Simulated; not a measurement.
# AgI (Fm-3m): reference runs

Reference runs on AgI: the cell as given and a disturbed copy.

Program: an electronic-structure code. These are calculated values, not measurements. Logs are shortened: lines on timing, memory, paths and dates and some standing lists are left out, and cuts for length are marked.

### Step 1. The structure

It takes space group Fm-3m (No. 225, cubic). The conventional cell has a = 6.169 Å, b = 6.169 Å, c = 6.169 Å, α = 90.00°, β = 90.00°, γ = 90.00°. Around I (site symmetry m-3m) lie 6 Ag at 3.08 Å. Ag (site symmetry m-3m) has 6 I at 3.08 Å as nearest neighbours.

Measurements of this composition are mostly on another form, of space group No. 229.

### Step 2. Single point, PBE

input.yaml

```yaml
crystal:
  lattice:
    - [0.0, 3.0845, 3.0845]
    - [3.0845, 0.0, 3.0845]
    - [3.0845, 3.0845, 0.0]
  atoms:
    - { symbol: I, position: [0.5, 0.5, 0.5] }
    - { symbol: Ag, position: [0.0, 0.0, 0.0] }
kpoints:
  mp_grid: { grid: [8, 8, 8] }
scf:
  occupations: { method: fermi_dirac, width: 0.05 }
hamiltonian:
  xc: pbe
  pseudopotentials: { kind: all_electron, lapw: { basis_error: 0.001 } }
output:
  forces: true
  stress: true
  eigenvalues: true
  populations: true
```

Potentials or basis: all-electron LAPW, scalar-relativistic.

Run with:

```sh
$ dft run input.yaml --threads 1 --pin off --max-ram 2560MiB --backend cpu --events-out ev --progress --plain --runs-dir out
```

Output:

```text
Warning: RAYON_NUM_THREADS=1 ignored (pool sized by the plan → 1); use --threads N
I: projections on atomic orbitals take those of the free atom 1s2 2s2 2p6 3s2 3p6 3d10 4s2 4p6 4d10 5s2 5p5, of charge +0.00 (hamiltonian.pseudopotentials.projection_atoms)
Ag: projections on atomic orbitals take those of the free atom 1s2 2s2 2p6 3s2 3p6 3d10 4s2 4p6 4d10 5s1, of charge +0.00 (hamiltonian.pseudopotentials.projection_atoms)
LAPW: plane waves up to 7.176 Å⁻¹, error target 1.0e-3 eV per atom; small_component_spin mean_spin; Ag in spheres of 1.576 Å, 19 of its electrons in bands, Dirac shells []; I in spheres of 1.509 Å, 25 of its electrons in bands, Dirac shells [] (how accurate: hamiltonian.pseudopotentials.lapw.basis_error, Limitations)
Engine: dft, x86_64-unknown-linux-gnu
Pseudopotentials: kind: all_electron
Pseudopotential: I, LAPW, valence charge 25, lapw/all_electron/scalar/gaussian/I, Koelling and Harmon's equation, gaussian nucleus
Pseudopotential: Ag, LAPW, valence charge 19, lapw/all_electron/scalar/gaussian/Ag, Koelling and Harmon's equation, gaussian nucleus
Functional definition: PBE
  parameter kappa = 0.804
  parameter beta = 0.06672455060314922
  exchange = pbe_x(kappa = kappa, mu = beta*pi^2/3)
  correlation = pbe_c(beta = beta)
Crystal: 2 atoms, lattice volume = 58.693 Å³
Basis set: ecut = 196.2135133386462 eV, 339 PW (Γ), exchange–correlation at level 2
Bands: 27, of which v1, the nominal top of the filled ones, is band 22 counted from 1 (21 counted from 0)
Symmetry: 48 space group operations
Space group: Fm-3m (ITA 225), of the structure as read, at distance tolerance 3.9e-5 Å
k-points: 29 of 512
Non-local potential: I, projectors of the file, none
Non-local potential: Ag, projectors of the file, none
Initial density: superposition of atomic densities (chi_scale 0.1, normalization cell, long waves kept (reshape's long-wave potential 0.00 eV rms))
Initial wavefunctions: plane waves of lowest kinetic energy (no species holds an atomic orbital)
Functional: x = pbe(κ = 0.804, μ = 0.2195149727645171), c = pbe(β = 0.06672455060314922)
iter 1 solved again at ethr=3.08e-4 eV; its pass at ethr=1.00e-1 eV (dr2=1.36e-1 eV) is discarded
SCF iter   1: F=—  HF=-338298.634163 eV  |F-HF|=—  |Δ(HF+E_count)|=         —  Δρ=1.03e-2  dr2=1.36e-1  ethr=3.08e-4  ⟨swp⟩=3.0  Hψ=5147  notcnv=0
preconditioner: auto → none  [insulator: Δε(μ)=0.785 eV  Ē_g=9.976 eV  σ=0.050 eV  W_gap=1.00  n_scr=14 (ndim 8)  ℏωp=20.6 eV  f_vac=0.079  D(μ)=0.00/eV (n_scr^D=0)  ε∞_Penn≈5.2]
iter 2 solved again at ethr=7.30e-6 eV; its pass at ethr=3.08e-4 eV (dr2=3.21e-3 eV) is discarded
SCF iter   2: F=—  HF=-338298.567622 eV  |F-HF|=—  |Δ(HF+E_count)|=   6.65e-2  Δρ=2.51e-3  dr2=3.22e-3  ethr=7.30e-6  ⟨swp⟩=2.0  Hψ=4018  notcnv=0
SCF iter   3: F=—  HF=-338298.542411 eV  |F-HF|=—  |Δ(HF+E_count)|=   2.52e-2  Δρ=2.04e-3  dr2=2.89e-3  ethr=7.30e-6  ⟨swp⟩=3.0  Hψ=2494  notcnv=0
SCF iter   4: F=—  HF=-338298.542608 eV  |F-HF|=—  |Δ(HF+E_count)|=   1.96e-4  Δρ=5.96e-4  dr2=1.91e-4  ethr=6.58e-6  ⟨swp⟩=2.0  Hψ=2267  notcnv=0
SCF iter   5: F=—  HF=-338298.542759 eV  |F-HF|=—  |Δ(HF+E_count)|=   1.52e-4  Δρ=1.05e-4  dr2=4.62e-6  ethr=4.35e-7  ⟨swp⟩=2.8  Hψ=2296  notcnv=0
SCF iter   6: F=—  HF=-338298.542765 eV  |F-HF|=—  |Δ(HF+E_count)|=   5.50e-6  Δρ=2.28e-5  dr2=3.85e-7  ethr=1.05e-8  ⟨swp⟩=3.0  Hψ=2360  notcnv=0
SCF iter   7: F=-338298.542765 eV  HF=-338298.542765 eV  |F-HF|=6.05e-9  |Δ(HF+E_count)|=   5.12e-7  Δρ=1.90e-6  dr2=2.28e-9  ethr=8.75e-10  ⟨swp⟩=3.0  Hψ=2380  notcnv=0
SCF 1 converged in 7 iterations: F = -338298.542765 eV  dr2 = 2.28e-9
SCF converged after 7 iterations
Free energy (F): -338298.542765 eV
Harris-Foulkes:  -338298.542765 eV  (|F-HF|=6.05e-9)
Internal energy: -338298.542749 eV  (E = F + TS)
E sigma→0 (E₀):  -338298.542757 eV
Entropy (-TS):   -0.000017 eV (-0.008 meV/atom)
Fermi energy:    10.745189 eV
--- Per-component energies (eV) ---
  E_band       = -1646.593720
  E_kinetic    = 356190.648214
  E_xc         = -9007.330475
  E_electrostatic = -685481.860487  (all electrons and nuclei)
  E_smearing   = -0.000017  (= −TS)
  E_closure    = 0.000000  (closes the sum)
  E_atoms      = -338293.963069  (free atoms, spherical and without spin; not in F)
  Σ components = -338298.542765   (vs F -338298.542765, Δ=0.00e0)
  Basis errors (estimates in eV, not in F): energy 3.6e-4 per atom: plane waves 3.4e-4 (1.8e-4 summed), levels above the bands 1.9e-75, relativity 4.4e-8, radial functions 1.8e-5, core shells 3.8e-8; eigenvalues (radial functions only) 1.9e-6; not estimated: angular momenta, meshes, grids; target (lapw.basis_error) 1.0e-3; muffin-tin radii Ag 1.576 Å, I 1.509 Å
--- Forces (eV/Å), atoms counted from 1 ---
  atom   1  I     -0.00000000     0.00000000     0.00000000
  atom   2  Ag     0.00000000    -0.00000000     0.00000000
  max |Σ_I F_I| component: 1.97e-31 eV/Å
--- Stress (GPa, compression-positive) ---
       -0.170752       0.000000      -0.000000
        0.000000      -0.170752       0.000000
       -0.000000       0.000000      -0.170752
  P = ⅓ Tr σ = -0.1708 GPa (-1.708 kbar)
--- Band table (eV; the first three rows and the last of 29) ---
  k-point 0: bands = ["-164.5523", "-111.5433", "-111.5433", "-111.5433", "-80.1362", "-43.6550", "-43.6550", "-43.6550", "-34.3340", "-34.3340", "-34.3333", "-34.3333", "-34.3333", "-2.4461", "7.2262", "7.2262", "7.2707", "7.2707", "7.2707", "9.0569", "9.0569", "9.0569", "11.3180", "18.5432", "18.5432", "18.5432", "19.6520"]
  k-point 1: bands = ["-164.5523", "-111.5433", "-111.5433", "-111.5433", "-80.1362", "-43.6551", "-43.6550", "-43.6550", "-34.3340", "-34.3340", "-34.3333", "-34.3333", "-34.3333", "-2.3747", "7.0524", "7.0524", "7.1633", "7.2951", "7.2951", "8.3807", "9.2865", "9.2865", "12.1695", "17.4523", "18.1716", "18.1716", "19.2492"]
  k-point 2: bands = ["-164.5523", "-111.5433", "-111.5433", "-111.5433", "-80.1362", "-43.6552", "-43.6550", "-43.6550", "-34.3340", "-34.3340", "-34.3333", "-34.3332", "-34.3332", "-2.1913", "6.5592", "6.7268", "6.7268", "7.3646", "7.3646", "7.8423", "9.7496", "9.7496", "13.3556", "16.4092", "16.9990", "16.9990", "19.3212"]
  k-point 28: bands = ["-164.5523", "-111.5433", "-111.5433", "-111.5433", "-80.1362", "-43.6553", "-43.6553", "-43.6552", "-34.3341", "-34.3338", "-34.3332", "-34.3332", "-34.3328", "-1.8096", "6.3930", "6.7171", "6.7171", "7.5440", "7.6110", "7.8599", "7.8599", "8.4724", "13.4027", "16.3160", "17.3499", "17.3499", "21.5170"]
--- Löwdin populations: 2 sites ---
  site symbol       q [e]
     0      I     53.3570
     1     Ag     46.5454
  spilling = 0.000976 (of n_electrons = 100.000000)
```

It took 4.1 s on 1 thread of AMD EPYC 9R45 (Zen 5), shared host; peak memory 0.36 GiB.

Results:

```yaml
Free_energy: -338298.5428 eV
Pressure: -0.2 GPa
Band_gap_on_the_k_mesh: 0.74 eV, indirect (least direct gap 2.26 eV)
Loewdin_charges: I -0.36; Ag +0.45 e
```

Levels at points of the mesh, in eV from the valence-band top:
| k point | band 20 | band 21 | band 22 | band 23 | band 24 | band 25 |
| --- | --- | --- | --- | --- | --- | --- |
| (0.00, 0.00, 0.00) | -1.27 | -1.27 | -1.27 | 0.99 | 8.21 | 8.21 |
| (0.00, 0.00, -0.50) | -2.54 | 0.00 | 0.00 | 3.44 | 5.42 | 5.42 |
| (0.00, -0.50, -0.50) | -2.63 | -2.31 | -2.31 | 0.74 | 5.66 | 9.20 |

Caveat: spin-orbit coupling is left out, which moves the levels of the heavy elements.

### Step 3. Single point, PBE (atoms moved at random, drawn with an rms of 0.05 Å)

input.yaml: that of step 2 with these lines changed.

```diff
@@ -6,4 +6,4 @@
   atoms:
-    - { symbol: I, position: [0.5, 0.5, 0.5] }
-    - { symbol: Ag, position: [0.0, 0.0, 0.0] }
+    - { symbol: I, position: [0.490253, 0.501374, 0.504305] }
+    - { symbol: Ag, position: [0.015845, -0.003863, -0.005708] }
 kpoints:
```

Potentials or basis: all-electron LAPW, scalar-relativistic.

Run with:

```sh
$ dft run input.yaml --threads 1 --pin off --max-ram 2560MiB --backend cpu --events-out ev --progress --plain --runs-dir out
```

Output:

```text
Warning: RAYON_NUM_THREADS=1 ignored (pool sized by the plan → 1); use --threads N
I: projections on atomic orbitals take those of the free atom 1s2 2s2 2p6 3s2 3p6 3d10 4s2 4p6 4d10 5s2 5p5, of charge +0.00 (hamiltonian.pseudopotentials.projection_atoms)
Ag: projections on atomic orbitals take those of the free atom 1s2 2s2 2p6 3s2 3p6 3d10 4s2 4p6 4d10 5s1, of charge +0.00 (hamiltonian.pseudopotentials.projection_atoms)
LAPW: plane waves up to 7.368 Å⁻¹, error target 1.0e-3 eV per atom; small_component_spin mean_spin; Ag in spheres of 1.541 Å, 19 of its electrons in bands, Dirac shells []; I in spheres of 1.482 Å, 25 of its electrons in bands, Dirac shells [] (how accurate: hamiltonian.pseudopotentials.lapw.basis_error, Limitations)
[... 9 set-up lines as earlier in the session ...]
Crystal: 2 atoms, lattice volume = 58.693 Å³
Basis set: ecut = 206.85666623715642 eV, 411 PW (Γ), exchange–correlation at level 2
Bands: 27, of which v1, the nominal top of the filled ones, is band 22 counted from 1 (21 counted from 0)
Symmetry: 1 space group operations
Space group: P1 (ITA 1), of the structure as read, at distance tolerance 3.9e-5 Å
k-points: 260 of 512 (time reversal used)
[... 5 set-up lines as earlier in the session ...]
iter 1 solved again at ethr=3.30e-4 eV; its pass at ethr=1.00e-1 eV (dr2=1.45e-1 eV) is discarded
SCF iter   1: F=—  HF=-338298.632790 eV  |F-HF|=—  |Δ(HF+E_count)|=         —  Δρ=1.06e-2  dr2=1.46e-1  ethr=3.30e-4  ⟨swp⟩=3.0  Hψ=46160  notcnv=0
preconditioner: auto → none  [insulator: Δε(μ)=0.790 eV  Ē_g=9.982 eV  σ=0.050 eV  W_gap=1.00  n_scr=14 (ndim 8)  ℏωp=20.6 eV  f_vac=0.082  D(μ)=0.00/eV (n_scr^D=0)  ε∞_Penn≈5.2]
iter 2 solved again at ethr=8.26e-6 eV; its pass at ethr=3.30e-4 eV (dr2=3.64e-3 eV) is discarded
SCF iter   2: F=—  HF=-338298.565770 eV  |F-HF|=—  |Δ(HF+E_count)|=   6.70e-2  Δρ=2.63e-3  dr2=3.65e-3  ethr=8.26e-6  ⟨swp⟩=2.0  Hψ=36050  notcnv=0
SCF iter   3: F=—  HF=-338298.540430 eV  |F-HF|=—  |Δ(HF+E_count)|=   2.53e-2  Δρ=2.13e-3  dr2=3.08e-3  ethr=8.26e-6  ⟨swp⟩=3.0  Hψ=22648  notcnv=0
SCF iter   4: F=—  HF=-338298.540619 eV  |F-HF|=—  |Δ(HF+E_count)|=   1.89e-4  Δρ=6.17e-4  dr2=2.03e-4  ethr=7.01e-6  ⟨swp⟩=2.0  Hψ=20297  notcnv=0
SCF iter   5: F=—  HF=-338298.540769 eV  |F-HF|=—  |Δ(HF+E_count)|=   1.50e-4  Δρ=1.11e-4  dr2=5.39e-6  ethr=4.61e-7  ⟨swp⟩=2.8  Hψ=20565  notcnv=0
SCF iter   6: F=—  HF=-338298.540774 eV  |F-HF|=—  |Δ(HF+E_count)|=   5.55e-6  Δρ=2.41e-5  dr2=4.20e-7  ethr=1.23e-8  ⟨swp⟩=3.0  Hψ=21237  notcnv=0
SCF iter   7: F=-338298.540775 eV  HF=-338298.540775 eV  |F-HF|=1.12e-8  |Δ(HF+E_count)|=   5.41e-7  Δρ=3.66e-6  dr2=1.45e-8  ethr=9.55e-10  ⟨swp⟩=3.0  Hψ=21490  notcnv=0
SCF 1 converged in 7 iterations: F = -338298.540775 eV  dr2 = 1.45e-8
SCF converged after 7 iterations
Free energy (F): -338298.540775 eV
Harris-Foulkes:  -338298.540775 eV  (|F-HF|=1.12e-8)
Internal energy: -338298.540761 eV  (E = F + TS)
E sigma→0 (E₀):  -338298.540768 eV
Entropy (-TS):   -0.000014 eV (-0.007 meV/atom)
Fermi energy:    10.747216 eV
--- Per-component energies (eV) ---
  E_band       = -1646.682123
  E_kinetic    = 356190.749785
  E_xc         = -9007.345804
  E_electrostatic = -685481.944741  (all electrons and nuclei)
  E_smearing   = -0.000014  (= −TS)
  E_closure    = 0.000000  (closes the sum)
  E_atoms      = -338293.963069  (free atoms, spherical and without spin; not in F)
  Σ components = -338298.540775   (vs F -338298.540775, Δ=0.00e0)
  Basis errors (estimates in eV, not in F): energy 3.7e-4 per atom: plane waves 3.5e-4 (1.9e-4 summed), levels above the bands 1.7e-75, relativity 5.6e-8, radial functions 1.8e-5, core shells 7.5e-8; eigenvalues (radial functions only) 2.3e-6; not estimated: angular momenta, meshes, grids; target (lapw.basis_error) 1.0e-3; muffin-tin radii Ag 1.541 Å, I 1.482 Å
--- Forces (eV/Å), atoms counted from 1 ---
  atom   1  I     -0.02182882     0.02234329     0.03014032
  atom   2  Ag     0.02182258    -0.02233668    -0.03013179
  max |Σ_I F_I| component: 8.53e-6 eV/Å
--- Stress (GPa, compression-positive) ---
       -0.104166       0.013816       0.018187
        0.013816      -0.101284      -0.018585
        0.018187      -0.018585      -0.052302
  P = ⅓ Tr σ = -0.0859 GPa (-0.859 kbar)
--- Band table (eV; the first three rows and the last of 260) ---
  k-point 0: bands = ["-164.5533", "-111.5446", "-111.5444", "-111.5439", "-80.1388", "-43.6578", "-43.6574", "-43.6573", "-34.3354", "-34.3352", "-34.3345", "-34.3345", "-34.3341", "-2.4493", "7.2012", "7.2087", "7.2548", "7.2636", "7.2661", "9.0770", "9.0780", "9.0813", "11.3220", "18.4746", "18.5247", "18.5351", "19.6592"]
  k-point 1: bands = ["-164.5533", "-111.5446", "-111.5444", "-111.5439", "-80.1388", "-43.6578", "-43.6574", "-43.6574", "-34.3354", "-34.3352", "-34.3345", "-34.3345", "-34.3340", "-2.3780", "7.0097", "7.0360", "7.1800", "7.2890", "7.2900", "8.3879", "9.3025", "9.3095", "12.1723", "17.4418", "18.1472", "18.1666", "19.2356"]
  k-point 2: bands = ["-164.5533", "-111.5446", "-111.5444", "-111.5439", "-80.1388", "-43.6579", "-43.6575", "-43.6574", "-34.3353", "-34.3351", "-34.3344", "-34.3344", "-34.3340", "-2.1949", "6.5189", "6.7166", "6.7616", "7.3593", "7.3604", "7.8388", "9.7549", "9.7564", "13.3559", "16.4075", "17.0032", "17.0084", "19.3052"]
  k-point 259: bands = ["-164.5533", "-111.5446", "-111.5444", "-111.5439", "-80.1388", "-43.6581", "-43.6576", "-43.6575", "-34.3352", "-34.3350", "-34.3343", "-34.3343", "-34.3338", "-1.9029", "5.4890", "6.3777", "6.3895", "7.4624", "7.4635", "7.7877", "10.3125", "10.3248", "13.7755", "15.7632", "15.7659", "16.1712", "20.8245"]
--- Löwdin populations: 2 sites ---
  site symbol       q [e]
     0      I     53.3567
     1     Ag     46.5452
  spilling = 0.000981 (of n_electrons = 100.000000)
```

It took 45 s on 1 thread of AMD EPYC 9R45 (Zen 5), shared host; peak memory 0.77 GiB.

What came out:

```
Free energy            : -338298.5408 eV
Pressure               : -0.1 GPa
Largest force          : 0.043 eV/Å
Band gap on the k mesh : 0.74 eV, indirect (least direct gap 2.24 eV)
Loewdin charges        : I -0.36; Ag +0.45 e
```

Forces on the atoms (eV/Å):
```
I   -0.022  0.022  0.030
Ag   0.022 -0.022 -0.030
```

Levels at points of the mesh, in eV from the valence-band top:
```tsv
k point	band 19	band 20	band 21	band 22	band 23	band 24	band 25	band 26
(0.00, 0.00, 0.00)	-3.07	-1.26	-1.26	-1.25	0.99	8.14	8.19	8.20
(0.00, 0.00, -0.50)	-2.87	-2.55	-0.02	-0.01	3.44	5.43	5.43	5.84
(0.00, -0.50, 0.00)	-2.87	-2.55	-0.02	-0.01	3.44	5.43	5.43	5.84
(0.00, -0.50, -0.50)	-2.79	-2.64	-2.30	-2.29	0.74	5.64	9.20	9.82
(-0.50, 0.00, 0.00)	-2.87	-2.54	0.00	0.00	3.43	5.42	5.42	5.84
(-0.50, 0.00, -0.50)	-2.79	-2.64	-2.30	-2.29	0.74	5.64	9.20	9.82
(-0.50, -0.50, 0.00)	-2.79	-2.64	-2.30	-2.29	0.74	5.65	9.21	9.82
(-0.50, -0.50, -0.50)	-2.87	-2.55	-0.02	-0.01	3.44	5.43	5.43	5.84
```

Caveat: spin-orbit coupling is left out, which moves the levels of the heavy elements.
